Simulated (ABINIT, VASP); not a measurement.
Given: the input of a run of VASP 6.6.1 on ReSbN. Atoms were shifted at random by some hundredths of an Å from the given cell, which wasn't relaxed again for these runs. The cell comes from a database or a generator and needn't be the stable form of this composition.

Contents of INCAR:

```
PREC = Accurate
ENCUT = 520
EDIFF = 1E-7
ISMEAR = -1
SIGMA = 0.05
LREAL = False
LASPH = True
NELM = 80
ALGO = Normal
ISIF = 2
LWAVE = False
LCHARG = False
GGA = PE
NBANDS = 26
```

The input KPOINTS:

```
Automatic mesh
0
Gamma
  8 8 3
```

POSCAR

```
ReSbN
1.0
    3.4321230000      0.0000000000      0.0000000000
    0.0000000000      3.4321230000      0.0000000000
    0.0000000000      0.0000000000      8.5926270000
Re Sb N
2 2 2
Direct
   -0.0009770000      0.5070590000      0.8731760000
    0.4970920000      0.0062740000      0.1276940000
   -0.0015140000      0.4895190000      0.3316750000
    0.5010120000      0.0031170000      0.6638640000
    0.0160340000     -0.0091790000      0.0018140000
    0.4907160000      0.4985960000     -0.0035610000
```

Potentials or basis: VASP PAW PBE potentials, release 64 (Re, Sb, N).

Run with:

```console
$ cat potpaw_PBE.64/Re/POTCAR potpaw_PBE.64/Sb/POTCAR potpaw_PBE.64/N/POTCAR > POTCAR
$ mpirun -np 1 vasp_std > vasp.out
```

**Question.** Translate it to ABINIT 10.8.3 (patched build). Potentials or basis there: JTH PAW PBE v2.0, cutoff 707 eV.

**Answer.** As run (cutoffs and basis follow the program's own potentials, and thresholds, step limits or extra output files can differ):

File run.abi:

```
# Pseudopotentials
pp_dirpath "./"
pseudos "Re.GGA_PBE-JTH.xml, Sb.GGA_PBE-JTH.xml, N.GGA_PBE-JTH.xml"

# Structure
acell 3.432123 3.432123 8.592627 Angstrom
rprim
     1.0000000000     0.0000000000     0.0000000000
     0.0000000000     1.0000000000     0.0000000000
     0.0000000000     0.0000000000     1.0000000000
ntypat 3
znucl 75 51 7
natom 6
typat 1 1 2 2 3 3
xred
    -0.0009770000     0.5070590000     0.8731760000
     0.4970920000     0.0062740000     0.1276940000
    -0.0015140000     0.4895190000     0.3316750000
     0.5010120000     0.0031170000     0.6638640000
     0.0160340000    -0.0091790000     0.0018140000
     0.4907160000     0.4985960000    -0.0035610000
chkprim 0
chksymtnons 0
tolsym 1.0e-6

# Plane-wave basis
ecut 707.496042 eV
pawecutdg 48.0

# k points
kptopt 1
ngkpt 8 8 3
nshiftk 1
shiftk 0.0 0.0 0.0

# Exchange and correlation
ixc 11

# Bands and occupations
nband 42
occopt 3
tsmear 0.00183747

# SCF cycle
nstep 100
tolvrs 1.0e-9

# Output
iomode 3
prtwf 0
prteig 0
prtebands 0
prtden 1
prtvha 1
prtvclmb 1
prtpot 1
```

Potentials or basis: JTH PAW PBE v2.0.

Command:

```console
$ abinit run.abi > log 2>&1
```

Both were run:

|  | VASP | ABINIT |
| --- | --- | --- |
| Pressure | 0.2 GPa | -1.3 GPa |
| Largest force | 1.774 eV/Å | 1.691 eV/Å |

The potentials hold 34 and 70 valence electrons a cell.

Pressure is positive in compression.

Wall times: PBE single point in ABINIT, 19 min on one thread of Arm Neoverse V1. Each time covers all that its run computed. The hosts were shared, so the times are rough.
